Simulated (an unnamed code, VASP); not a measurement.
# LaCu5: VASP beside the unnamed code, part 2 of 2

Aim: how closely do two programs agree when they are given the same cell, functional and k mesh? The structure shown comes from an earlier run, which isn't shown and may have moved the atoms alone.

VASP 6.6.1 and the unnamed code.

So far: The starting structure; the unnamed code: elastic constants, PBEsol.

### Step 3. VASP: elastic constants, PBEsol

Level of this step: PBEsol; plane waves and PAW (La, Cu) (VASP).

The same cell, functional, mesh and smearing now go to VASP, with its own data sets.

Lines of VASP's logs that name or quote its potential files are left out.

INCAR

```
SYSTEM = LaCu5
PREC = Accurate
ENCUT = 600
EDIFF = 1E-08
NELM = 200
ISMEAR = 1
SIGMA = 0.25
LREAL = .FALSE.
ALGO = Normal
GGA = PS
NBANDS = 40
LASPH = .TRUE.
LORBIT = 11
LWAVE = .FALSE.
LCHARG = .FALSE.
ISIF = 3
IBRION = 6
NFREE = 2
POTIM = 0.015
NSW = 1
GGA_COMPAT = .FALSE.
LMAXMIX = 6
KPAR = 2
```

POSCAR

```
LaCu5
1.0
    5.1086862286      0.0000000000      0.0000000000
   -2.5543431143      4.4242520539      0.0000000000
    0.0000000000      0.0000000000      4.0179467538
La Cu
1 5
Direct
    0.0000000000      0.0000000000      0.0000000000
    0.0000000000      0.5000000000      0.5000000000
    0.3333333333      0.6666666667      0.0000000000
    0.6666666667      0.3333333333      0.0000000000
    0.5000000000      0.0000000000      0.5000000000
    0.5000000000      0.5000000000      0.5000000000
```

KPOINTS

```
Automatic mesh
0
Gamma
4 4 4
0 0 0
```

Potentials, in the order of the species: La and Cu (PBE family, release 64).

Command:

```
$ mpirun -np 2 vasp_std
```

Numbers of over 12 decimals in the logs are rounded to 6 here.

The log of the run:

```text
[banner, memory and clock lines left out]
running    2 mpi-ranks, on    1 nodes
 distrk:  each k-point on    1 cores,    2 groups
 distr:  one band on    1 cores,    1 groups

 POSCAR found type information on POSCAR LaCu
 POSCAR found :  2 types and       6 ions
|                                                                             |
|               ----> ADVICE to this user running VASP <----                  |
|                                                                             |
|     You enforced a specific xc type in the INCAR file but a different       |
|     [... a line on the potential file left out ...]
|     I HOPE YOU KNOW WHAT YOU ARE DOING!                                     |
|                                                                             |

 LDA part: xc-table for (Slater+PW92), standard interpolation
 POSCAR, INCAR and KPOINTS ok, starting setup
 FFT: planning ... GRIDC
 FFT: planning ... GRID_SOFT
 FFT: planning ... GRID
 WAVECAR not read
 entering main loop
       N       E                     dE             d eps       ncg     rms          rms(c)
DAV:   1     0.614452387072E+03    0.61445E+03   -0.28830E+04   960   0.319E+03
DAV:   2     0.728061263519E+02   -0.54165E+03   -0.52185E+03  1112   0.493E+02
DAV:   3    -0.237351218144E+02   -0.96541E+02   -0.88889E+02  1208   0.256E+02
DAV:   4    -0.368211251531E+02   -0.13086E+02   -0.12610E+02  1848   0.795E+01
DAV:   5    -0.378965044882E+02   -0.10754E+01   -0.10019E+01  1592   0.239E+01    0.326E+01
DAV:   6    -0.428642705722E+02   -0.49678E+01   -0.44426E+02  1528   0.380E+02    0.259E+01
DAV:   7    -0.304071424254E+02    0.12457E+02   -0.12401E+02  1304   0.167E+02    0.924E+00
DAV:   8    -0.296587110313E+02    0.74843E+00   -0.12195E+01  1456   0.361E+01    0.629E+00
DAV:   9    -0.296594106542E+02   -0.69962E-03   -0.68400E-01  1664   0.766E+00    0.610E+00
DAV:  10    -0.283573918100E+02    0.13020E+01   -0.97871E-01  1712   0.138E+01    0.414E+00
DAV:  11    -0.276346538911E+02    0.72274E+00   -0.37654E+00  1792   0.208E+01    0.179E+00
DAV:  12    -0.276953751497E+02   -0.60721E-01   -0.75900E-01  1624   0.948E+00    0.994E-01
DAV:  13    -0.276955593446E+02   -0.18419E-03   -0.37843E-02  1672   0.192E+00    0.810E-01
DAV:  14    -0.276932276560E+02    0.23317E-02   -0.22651E-02  1856   0.268E+00    0.390E-01
[...]
DAV:  24    -0.276923414544E+02   -0.25444E-04   -0.25582E-04  1552   0.147E-01    0.955E-03
DAV:  25    -0.276923412912E+02    0.16326E-06   -0.28389E-05  1760   0.453E-02    0.110E-02
DAV:  26    -0.276923441778E+02   -0.28866E-05   -0.14864E-05  1600   0.282E-02    0.515E-03
DAV:  27    -0.276923452412E+02   -0.10635E-05   -0.11793E-05  1792   0.167E-02    0.217E-03
DAV:  28    -0.276923453575E+02   -0.11623E-06   -0.82921E-07  1792   0.824E-03    0.227E-03
DAV:  29    -0.276923454368E+02   -0.79322E-07   -0.29974E-07  1784   0.534E-03    0.129E-03
DAV:  30    -0.276923454178E+02    0.19032E-07   -0.31710E-07  1184   0.316E-03    0.197E-04
DAV:  31    -0.276923454200E+02   -0.22164E-08   -0.61609E-08  1296   0.130E-03
   1 F= -.27692345E+02 E0= -.27692576E+02  d E =0.690543E-03
[... from here on, the cycles between the ionic steps are left out ...]
  19 F= -.27691643E+02 E0= -.27691878E+02  d E =0.705548E-03
  20 F= -.27691598E+02 E0= -.27691834E+02  d E =0.708311E-03
  21 F= -.27691598E+02 E0= -.27691834E+02  d E =0.708449E-03
  22 F= -.27691790E+02 E0= -.27692013E+02  d E =0.669601E-03
  23 F= -.27691790E+02 E0= -.27692013E+02  d E =0.669592E-03
  24 F= -.27691379E+02 E0= -.27691619E+02  d E =0.720705E-03
 Finite differences progress:
  Degree of freedom:  12/ 12
  Displacement:        1/  2
  Total:              23/ 24
 bond charge predicted
       N       E                     dE             d eps       ncg     rms          rms(c)
DAV:   1    -0.276831607168E+02    0.82184E-02   -0.48747E+00  1040   0.108E+01    0.177E-01
DAV:   2    -0.276922068165E+02   -0.90461E-02   -0.96484E-02  1576   0.344E+00    0.221E-01
DAV:   3    -0.276918520081E+02    0.35481E-03   -0.38791E-03  1240   0.184E+00    0.142E-01
DAV:   4    -0.276916217411E+02    0.23027E-03   -0.10444E-03  1320   0.447E-01    0.103E-01
DAV:   5    -0.276914044058E+02    0.21734E-03   -0.10702E-03  2000   0.746E-01    0.393E-02
DAV:   6    -0.276913834845E+02    0.20921E-04   -0.14219E-04  1864   0.412E-01    0.170E-02
DAV:   7    -0.276913805602E+02    0.29243E-05   -0.30985E-05  1688   0.167E-01    0.109E-02
DAV:   8    -0.276913791242E+02    0.14361E-05   -0.13526E-05  1920   0.932E-02    0.425E-03
DAV:   9    -0.276913791274E+02   -0.32060E-08   -0.48046E-06  1672   0.401E-02    0.180E-03
DAV:  10    -0.276913790920E+02    0.35407E-07   -0.78711E-07  1376   0.197E-02    0.558E-04
DAV:  11    -0.276913790893E+02    0.27121E-08   -0.16837E-07  1400   0.853E-03    0.358E-04
DAV:  12    -0.276913790917E+02   -0.24811E-08   -0.29770E-08  1016   0.302E-03
  25 F= -.27691379E+02 E0= -.27691619E+02  d E =0.720806E-03
 Finite differences progress:
  Degree of freedom:  12/ 12
  Displacement:        2/  2
  Total:              24/ 24
```

From OUTCAR (step 3):

```text
ion  position               nearest neighbor table
   1  0.000  0.000  0.000-   3 2.95   4 2.95   3 2.95   4 2.95   4 2.95   3 2.95
   2  0.000  0.500  0.500-   3 2.49   4 2.49   3 2.49   4 2.49   5 2.55   5 2.55   6 2.55   6 2.55

  LATTYP: Found a hexagonal cell.
 ALAT       =     5.1086862286
 C/A-ratio  =     0.7864931558

 Subroutine GETGRP returns: Found 24 space group operations
 (whereof 24 operations were pure point group operations)

The static configuration has the point symmetry D_6h.

 Found     12 irreducible k-points:

   k-points           NKPTS =     12   k-points in BZ     NKDIM =     12   number of bands    NBANDS=     40

   dimension x,y,z NGX =    42 NGY =   42 NGZ =   32
   dimension x,y,z NGXF=    84 NGYF=   84 NGZF=   64

   ENCUT  =  600.0 eV  44.10 Ry    6.64 a.u.  10.20 10.20  8.02*2*pi/ulx,y,z

   NELECT =      66.0000    total number of electrons

 k-points in reciprocal lattice and weights: Automatic mesh
   0.00000000  0.00000000  0.00000000       0.016
   0.25000000 -0.00000000  0.00000000       0.094
   0.50000000 -0.00000000  0.00000000       0.047
   0.25000000  0.25000000  0.00000000       0.094
   0.00000000  0.00000000  0.25000000       0.031
   0.25000000 -0.00000000  0.25000000       0.188
   0.50000000 -0.00000000  0.25000000       0.094
   0.25000000  0.25000000  0.25000000       0.188
   0.00000000  0.00000000  0.50000000       0.016
   0.25000000 -0.00000000  0.50000000       0.094
   0.50000000 -0.00000000  0.50000000       0.047
   0.25000000  0.25000000  0.50000000       0.094

 average (electrostatic) potential at core
       1 -95.5028       2 -63.0278       3 -63.1695       4 -63.1693       5 -63.0278
       6 -63.0278

 E-fermi :   8.1717

 k-point     1 :       0.0000    0.0000    0.0000
  band No.  band energies     occupation
    ...
     29       6.4007      2.00000
     30       6.4007      2.00000
     31       7.1952      2.00000
     32       7.9275      2.04513
     33       7.9275      2.04513
     34       8.7396     -0.00604
     35       8.8419     -0.00100
     36       9.5616     -0.00000
     37       9.5616     -0.00000
     38      10.6483     -0.00000
    ...

 k-point     2 :       0.2500   -0.0000    0.0000
  band No.  band energies     occupation
    ...
     29       6.0062      2.00000
     30       6.1824      2.00000
     31       6.4003      2.00000
     32       7.8781      2.07009
     33       8.0582      1.68798
     34       8.8940     -0.00034
     35       9.5276     -0.00000
     36       9.7635     -0.00000
     37      10.0635     -0.00000
     38      10.5853     -0.00000
    ...

 k-point     3 :       0.5000   -0.0000    0.0000
  band No.  band energies     occupation
    ...
     28       5.7441      2.00000
     29       5.7722      2.00000
     30       5.8036      2.00000
     31       6.4000      2.00000
     32       7.1658      2.00000
     33       8.3148      0.18572
     34       9.0836     -0.00000
     35       9.6518     -0.00000
     36      10.1037     -0.00000
     37      10.3315     -0.00000
    ...

  Total        0.2340281      0.2340281      0.3285929      0.0000000     -0.0000000      0.0000000
  in kB        4.1288143      4.1288143      5.7971629      0.0000000     -0.0000000      0.0000000
  external PRESSURE =       4.6849305 kB  Pullay stress =       0.0000000 kB

  energy-cutoff  :      600.00
  volume of cell :       90.81
      direct lattice vectors                 reciprocal lattice vectors
     5.108686229  0.000000000  0.000000000     0.195745042  0.113013453  0.000000000
    -2.554343114  4.424252054  0.000000000     0.000000000  0.226026905  0.000000000
[...]
Eigenvectors and eigenvalues of the dynamical matrix
 ----------------------------------------------------

   1 f  =    7.704765 THz    48.410467 2PiTHz  257.003301 cm-1    31.864334 meV
             X         Y         Z           dx          dy          dz
      0.000000  0.000000  0.000000     0.000000   -0.000000   -0.075182
     -1.277172  2.212126  2.008973    -0.000000   -0.000000    0.385883
     -0.000000  2.949501  0.000000    -0.000000    0.000000   -0.523274
      2.554343  1.474751  0.000000    -0.000000    0.000000   -0.523274
      2.554343  0.000000  2.008973    -0.000000    0.000000    0.385883
      1.277172  2.212126  2.008973     0.000000   -0.000000    0.385883

   2 f  =    6.995274 THz    43.952601 2PiTHz  233.337215 cm-1    28.930114 meV
             X         Y         Z           dx          dy          dz
      0.000000  0.000000  0.000000     0.000000   -0.000000    0.000000
     -1.277172  2.212126  2.008973    -0.500000   -0.288675   -0.000000
     -0.000000  2.949501  0.000000    -0.000000    0.000000    0.000000
      2.554343  1.474751  0.000000    -0.000000    0.000000    0.000000
      2.554343  0.000000  2.008973    -0.000000    0.577350    0.000000
      1.277172  2.212126  2.008973     0.500000   -0.288675   -0.000000

   3 f  =    5.840572 THz    36.697395 2PiTHz  194.820506 cm-1    24.154653 meV
             X         Y         Z           dx          dy          dz
      0.000000  0.000000  0.000000     0.373254   -0.000003    0.000000
     -1.277172  2.212126  2.008973     0.305953    0.271457   -0.000000
     -0.000000  2.949501  0.000000    -0.499559    0.000003   -0.000000
      2.554343  1.474751  0.000000    -0.499559    0.000003    0.000000
      2.554343  0.000000  2.008973    -0.164223   -0.000003    0.000000
      1.277172  2.212126  2.008973     0.305957   -0.271457   -0.000000

   4 f  =    5.840572 THz    36.697395 2PiTHz  194.820506 cm-1    24.154653 meV
             X         Y         Z           dx          dy          dz
      0.000000  0.000000  0.000000    -0.000003   -0.373254    0.000000
     -1.277172  2.212126  2.008973    -0.271459    0.007495   -0.000000
     -0.000000  2.949501  0.000000     0.000003    0.499559   -0.000000
      2.554343  1.474751  0.000000     0.000003    0.499559    0.000000
      2.554343  0.000000  2.008973     0.000001   -0.462681    0.000000
      1.277172  2.212126  2.008973     0.271455    0.007499   -0.000000

   5 f  =    5.728119 THz    35.990831 2PiTHz  191.069472 cm-1    23.689585 meV
             X         Y         Z           dx          dy          dz
      0.000000  0.000000  0.000000    -0.000000    0.000000   -0.000000
     -1.277172  2.212126  2.008973    -0.000000   -0.000000    0.000000
     -0.000000  2.949501  0.000000     0.000000   -0.000000   -0.707107
      2.554343  1.474751  0.000000     0.000000   -0.000000    0.707107
      2.554343  0.000000  2.008973     0.000000    0.000000   -0.000000
      1.277172  2.212126  2.008973    -0.000000    0.000000    0.000000

   6 f  =    4.971496 THz    31.236833 2PiTHz  165.831271 cm-1    20.560448 meV
             X         Y         Z           dx          dy          dz
      0.000000  0.000000  0.000000     0.000000   -0.000000    0.000000
     -1.277172  2.212126  2.008973    -0.000000   -0.000000   -0.346254
     -0.000000  2.949501  0.000000    -0.000000    0.000000    0.000000
      2.554343  1.474751  0.000000    -0.000000    0.000000    0.000000
      2.554343  0.000000  2.008973    -0.000000    0.000000   -0.467249
      1.277172  2.212126  2.008973    -0.000000   -0.000000    0.813503

   7 f  =    4.971496 THz    31.236833 2PiTHz  165.831271 cm-1    20.560448 meV
             X         Y         Z           dx          dy          dz
      0.000000  0.000000  0.000000    -0.000000    0.000000   -0.000000
     -1.277172  2.212126  2.008973     0.000000    0.000000   -0.739442
     -0.000000  2.949501  0.000000     0.000000    0.000000   -0.000000
      2.554343  1.474751  0.000000    -0.000000   -0.000000    0.000000
      2.554343  0.000000  2.008973     0.000000    0.000000    0.669586
      1.277172  2.212126  2.008973    -0.000000   -0.000000    0.069857

   8 f  =    4.195391 THz    26.360418 2PiTHz  139.943173 cm-1    17.350734 meV
             X         Y         Z           dx          dy          dz
      0.000000  0.000000  0.000000     0.000000   -0.000000    0.000000
     -1.277172  2.212126  2.008973    -0.000000   -0.000000   -0.000000
     -0.000000  2.949501  0.000000    -0.707107   -0.000006    0.000000
      2.554343  1.474751  0.000000     0.707107    0.000006    0.000000
      2.554343  0.000000  2.008973     0.000000   -0.000000    0.000000
      1.277172  2.212126  2.008973    -0.000000    0.000000    0.000000

   9 f  =    4.195391 THz    26.360418 2PiTHz  139.943173 cm-1    17.350734 meV
             X         Y         Z           dx          dy          dz
      0.000000  0.000000  0.000000    -0.000000    0.000000    0.000000
     -1.277172  2.212126  2.008973     0.000000   -0.000000   -0.000000
     -0.000000  2.949501  0.000000     0.000006   -0.707107   -0.000000
      2.554343  1.474751  0.000000    -0.000006    0.707107    0.000000
      2.554343  0.000000  2.008973    -0.000000    0.000000    0.000000
      1.277172  2.212126  2.008973    -0.000000   -0.000000   -0.000000

  10 f  =    4.006736 THz    25.175063 2PiTHz  133.650317 cm-1    16.570520 meV
             X         Y         Z           dx          dy          dz
      0.000000  0.000000  0.000000    -0.228378   -0.000008   -0.000000
     -1.277172  2.212126  2.008973     0.138330    0.419810    0.000000
     -0.000000  2.949501  0.000000     0.324308    0.000011    0.000000
      2.554343  1.474751  0.000000     0.324308    0.000011   -0.000000
      2.554343  0.000000  2.008973    -0.588837    0.000013   -0.000000
      1.277172  2.212126  2.008973     0.138301   -0.419834    0.000000

  11 f  =    4.006736 THz    25.175063 2PiTHz  133.650317 cm-1    16.570520 meV
             X         Y         Z           dx          dy          dz
      0.000000  0.000000  0.000000    -0.000008    0.228378    0.000000
     -1.277172  2.212126  2.008973    -0.419817    0.346468   -0.000000
     -0.000000  2.949501  0.000000     0.000011   -0.324308    0.000000
      2.554343  1.474751  0.000000     0.000011   -0.324308    0.000000
      2.554343  0.000000  2.008973    -0.000020   -0.380700    0.000000
      1.277172  2.212126  2.008973     0.419827    0.346439    0.000000

  12 f  =    3.521034 THz    22.123308 2PiTHz  117.449046 cm-1    14.561819 meV
             X         Y         Z           dx          dy          dz
      0.000000  0.000000  0.000000     0.000000   -0.000000   -0.000000
     -1.277172  2.212126  2.008973     0.288675   -0.500000   -0.000000
     -0.000000  2.949501  0.000000    -0.000000    0.000000   -0.000000
      2.554343  1.474751  0.000000    -0.000000   -0.000000   -0.000000
      2.554343  0.000000  2.008973    -0.577350    0.000000    0.000000
      1.277172  2.212126  2.008973     0.288675    0.500000    0.000000

  13 f  =    3.477956 THz    21.852641 2PiTHz  116.012119 cm-1    14.383663 meV
             X         Y         Z           dx          dy          dz
      0.000000  0.000000  0.000000    -0.711028   -0.000000   -0.000000
     -1.277172  2.212126  2.008973     0.405399    0.007783    0.000000
     -0.000000  2.949501  0.000000    -0.077531   -0.000000   -0.000000
      2.554343  1.474751  0.000000    -0.077531   -0.000000    0.000000
      2.554343  0.000000  2.008973     0.391918    0.000000    0.000000
      1.277172  2.212126  2.008973     0.405399   -0.007783    0.000000
    [... 43 further lines ...]
      2.554343  0.000000  2.008973    -0.188434    0.322599    0.000000
      1.277172  2.212126  2.008973    -0.188717    0.322438    0.000000

 ELASTIC MODULI CONTR FROM IONIC RELAXATION (kBar)
 Direction    XX          YY          ZZ          XY          YZ          ZX
 --------------------------------------------------------------------------------
 XX         -18.6920     18.6920      0.0000      0.0000      0.0000      0.0000
 YY          18.6920    -18.6920     -0.0000     -0.0000     -0.0000      0.0000
 ZZ           0.0000     -0.0000     -0.0000     -0.0000     -0.0000      0.0000
 XY           0.0000     -0.0000     -0.0000    -18.6920      0.0000      0.0000
 YZ           0.0000     -0.0000     -0.0000      0.0000     -0.0000      0.0000
 ZX           0.0000      0.0000      0.0000      0.0000      0.0000      0.0000
 --------------------------------------------------------------------------------

 TOTAL ELASTIC MODULI (kBar)
 Direction    XX          YY          ZZ          XY          YZ          ZX
 --------------------------------------------------------------------------------
 XX        1596.1093    940.3802    775.2745      0.0000      0.0000     -0.0000
 YY         940.3802   1596.1093    775.2745     -0.0000      0.0000     -0.0000
 ZZ         775.2745    775.2745   2100.2124     -0.0000     -0.0000     -0.0000
 XY           0.0000     -0.0000     -0.0000    327.8646      0.0000      0.0000
 YZ           0.0000      0.0000     -0.0000      0.0000    373.7390      0.0000
 ZX           0.0000      0.0000     -0.0000      0.0000      0.0000    373.7390
 --------------------------------------------------------------------------------

 total charge
# of ion       s       p       d       f       tot
--------------------------------------------------
    1        2.064   5.609   0.795   0.135   8.603
    2        0.488   0.379   9.144   0.000  10.012
    3        0.525   0.382   9.134   0.000  10.041
    4        0.525   0.382   9.134   0.000  10.041
    5        0.488   0.379   9.144   0.000  10.012
    6        0.488   0.379   9.144   0.000  10.012
--------------------------------------------------
tot          4.580   7.510  46.496   0.135  58.722

[... 3 further parts left out ...]
```

CONTCAR:

```
LaCu5
   1.00000000000000
     5.1086862285999999    0.0000000000000000    0.0000000000000000
    -2.5543431142999999    4.4242520539000001    0.0000000000000000
     0.0000000000000000    0.0000000000000000    4.0179467538000004
  La              Cu
     1     5
Direct
     0.0000000000000000    0.0000000000000000    0.0000000000000000
     0.0000000000000000    0.5000000000000000    0.5000000000000000
     0.3333333332999971    0.6666666667000031   -0.0037332500700298
     0.6666666667000030    0.3333333332999970    0.0000000000000000
     0.5000000000000000    0.0000000000000000    0.5000000000000000
     0.5000000000000000    0.5000000000000000    0.5000000000000000
```

Levels, forces or a CONTCAR printed for this step are those of its last displaced cell, not of the structure at rest.

### Step 4. Differences

Known differences besides the potentials themselves: the data sets hold 106 valence electrons in the unnamed code (on its default PAW (the set named soft_2) files) and 66 in VASP; the cutoff is 420 eV in the unnamed code and 600 eV in VASP; the unnamed code makes its cores anew for this functional, VASP keeps those of its PBE data sets; VASP takes each elastic constant from one size of strain, the unnamed code from those that its log lists. Total energies have different zeros and are not compared.

The two programs side by side:

```csv
quantity,unnamed code,VASP,difference
C11 (GPa),161.5,159.6,+1.18 %
C22 (GPa),161.5,159.6,+1.18 %
C33 (GPa),211.5,210.0,+0.72 %
C12 (GPa),95.0,94.0,+1.02 %
C13 (GPa),77.6,77.5,+0.07 %
C23 (GPa),77.6,77.5,+0.07 %
C44 (GPa),37.4,37.4,+0.13 %
C55 (GPa),37.4,37.4,+0.13 %
C66 (GPa),33.2,32.8,+1.39 %
```

### Step 5. Summary of results

| Property | Result |
| --- | --- |
| difference in C66 (elastic constants, PBEsol) | 1.4 % |

**Reading.** The difference in C66 is 1.4 % (elastic constants, PBEsol), within the 5 % picked in this series as the mark of a large difference. The data sets hold unlike numbers of valence electrons (106 in the unnamed code and 66 in VASP), so part of the differences may come from the potentials. How closely two codes agree says nothing of how well the functional describes the real material.

[Lines on the potential files, build, host, timing and source positions are cut from VASP's logs without a mark.]

[Logs are printed without paths, hosts, clocks, repeated set-up lines and the standing remarks that a program may print on its own settings, such as how far it seeks lower states.]

[Hosts, paths, dates, database ids (printed as entryN), source tags and the programs' standing remarks are cut or masked in the printed files.]

[VASP runs that did not converge can be left out without a line of their own.]
